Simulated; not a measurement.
Ti₂C: what symmetry allows forces and stress to be

```xyz
3
Lattice="1.5401 0.8892 5.1007 -1.5401 0.8892 5.1007 0.0000 -1.7783 5.1007" Properties=species:S:1:pos:R:3 pbc="T T T"
Ti    0.0000    0.0000    4.0810
Ti    0.0000    0.0000   11.2210
C     0.0000    0.0000    7.6510
```

Theory: DFT PBE, scalar-relativistic, plane waves, PAW.

Plane waves to 420 eV, a k mesh through Γ of 15×15×15 on the computed 3-atom cell and Gaussian smearing (0.10 eV); no spin polarisation.

This distorted cell has space group R-3m, with 12 operations.

Problem. Without a calculation: in which directions can each atom feel a force?

Solution. A force must be left unchanged by every operation that keeps its atom in place, so it lies in the space that those operations leave fixed. Atoms that the group maps onto each other feel forces of one size.
| atom | site symmetry | operations at the site | equivalent to atom | allowed force (Cartesian) |
| --- | --- | --- | --- | --- |
| Ti1 | 3m | 6 | 1 | along (0.00, 0.00, 1.00) |
| Ti2 | 3m | 6 | 1 | along (0.00, 0.00, 1.00) |
| C3 | -3m | 12 | 3 | none |

That leaves 1 independent force component of 9. A relaxation in this cell that keeps the symmetry moves the atoms in these directions alone.

Problem. And the stress tensor?

Solution. It must be invariant under the point group, which leaves 2 independent components: yz, xz, xy vanish; xx = yy.

Problem. Do the computed values obey this?

Solution. Yes. Forces (eV/Å):
```
Ti1  0.000  0.000 -5.412
Ti2  0.000  0.000  5.412
C3   0.000  0.000  0.000
```

Stress (GPa, compression positive, xx yy zz yz xz xy): -6.88 -6.88 -31.34 0.00 0.00 0.00. The program imposes the same operations on density, forces and stress, so this confirms the analysis and is no independent test of the calculation.

The PBE single point behind this (3 atoms in its input) took 26 s of wall time on one thread (processor not recorded). The command was `dft run input.yaml --threads 1 --pin off --max-ram 1331MiB --backend cpu --events-out ev --progress --plain --runs-dir out`. The program was a development build.
